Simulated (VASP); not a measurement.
A run of VASP 6.6.1 is set up as follows.

INCAR

```
SYSTEM = Ca3GeN
  PREC = Accurate
  ENCUT = 520
  EDIFF = 1E-6
  ISMEAR = 0
  SIGMA = 0.1
  LREAL = .FALSE.
  LASPH = .TRUE.
  NELM = 100
  ALGO = Normal
  ISIF = 2
  LWAVE = .FALSE.
  LCHARG = .TRUE.
  GGA = PE
  LELF = .TRUE.
  LVHAR = .TRUE.
  NBANDS = 32
```

The input KPOINTS:

```
Automatic mesh
0
G
  4 4 4
  0 0 0
```

POSCAR

```
Ca3GeN
1.0
    4.7573000000      0.0000000000      0.0000000000
    0.0000000000      4.7573000000      0.0000000000
    0.0000000000      0.0000000000      4.7573000000
Ca Ge N
3 1 1
Direct
    0.0000000000      0.5000000000      0.5000000000
    0.5000000000      0.0000000000      0.5000000000
    0.5000000000      0.5000000000      0.0000000000
    0.0000000000      0.0000000000      0.0000000000
    0.5000000000      0.5000000000      0.5000000000
```

Potentials or basis: VASP PAW PBE potentials, release 64 (Ca_sv, Ge_d, N).

The run is started by

```sh
$ cat potpaw_PBE.64/Ca_sv/POTCAR potpaw_PBE.64/Ge_d/POTCAR potpaw_PBE.64/N/POTCAR > POTCAR
$ mpirun -np 1 vasp_std > vasp.out
```

Problem. Estimate the pressure.

Solution. 2.5 GPa.

Problem. What does it give for the band gap on the k mesh?

Solution. None (metal or under the smearing width).

Run time: the PBE single point behind this (5 atoms in its input) took 18 s of wall time on one MPI rank of Intel Xeon 6975P-C (Granite Rapids). The host was shared, so the time is rough.
